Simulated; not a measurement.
The system is TiW.

```xyz
2
Lattice="1.5937 -2.2546 0.0000 1.5937 2.2546 0.0000 0.0000 0.0000 4.4681" Properties=species:S:1:pos:R:3 pbc="T T T"
W     1.5937    0.0000    2.2341
Ti    0.0000    0.0000    0.0000
```

The cell comes from a database or a generator and needn't be the stable form of this composition.

Base run:

* Program: an electronic-structure code
* Functional: PBEsol
* Potentials or basis: all-electron LAPW, scalar-relativistic
* Cutoff: 281 eV (chosen from the basis error)
* Basis error allowed: 0.001 eV/atom
* k mesh: 10 × 10 × 6
* Occupations: fermi-dirac, width 0.05 eV
* Spin: no spin polarisation

Its results: pressure -5.2 GPa.

Q: The run is repeated on the same cell with these changes: functional from PBEsol to LDA. What comes out?

A: Pressure -10.5 GPa.

LDA binds more tightly than PBEsol, so the same cell stands under less pressure.

Wall time of the runs with 2 atoms in the input: LDA band structure, 41 s; PBEsol band structure, 41 s. They ran on one thread of Arm Neoverse V2. This isn't a like-for-like benchmark. The hosts were shared, so the times are rough. The program was a development build.
